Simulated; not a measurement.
A run of the program is set up as follows.

The input input.yaml:

```yaml
crystal:
  lattice:
    - [1.51955, 0.8773126015, 6.1966666667]
    - [-1.51955, 0.8773126015, 6.1966666667]
    - [0.0, -1.7546252031, 6.1966666667]
  atoms:
    - { symbol: Ag, position: [0.0, 0.0, 0.0] }
    - { symbol: Fe, position: [0.5, 0.5, 0.5], spin: 3.0 }
    - { symbol: O, position: [0.8888, 0.8888, 0.8888] }
    - { symbol: O, position: [0.1112, 0.1112, 0.1112] }
hamiltonian:
  xc: pbe
  pseudopotentials: { kind: paw }
magnetization:
  spin_polarized: true
kpoints:
  mp_grid: { grid: [10, 10, 10] }
scf:
  occupations: { method: gaussian, width: 0.029 }
output:
  forces: true
  stress: true
  eigenvalues: true
```

Potentials or basis: built-in PAW.

Launch:

```bash
$ dft run input.yaml --threads 2 --pin off --max-ram 5632MiB --backend cpu --events-out ev --progress --plain --runs-dir out
```

Q: Estimate the largest force.

A: 0.061 eV/Å.

Q: Predict the band gap on the k mesh.

A: None (metal or under the smearing width).

Q: What does it give for the pressure?

A: 4.2 GPa.

Stress tensor (GPa, compression positive):
```
3.20 0.00 0.00
0.00 3.20 0.00
0.00 0.00 6.25
```

Caveat: the pressure holds a Pulay correction of +0.5 GPa for the finite cutoff; a cell with one magnetic atom can't hold antiferromagnetic order, which such compounds often take; semilocal functionals often make such compounds metallic where correlation or magnetic order opens a gap, which also shifts bond lengths. With open d or f shells a metallic result of PBE can be an artefact of self-interaction; +U or a hybrid may open a gap.

Run time: the PBE single point behind this (4 atoms in its input) needed 7.8 s on 2 threads of Intel Xeon 6975P-C (Granite Rapids), with a peak memory of 0.61 GiB. The host was shared, and the program was a development build.
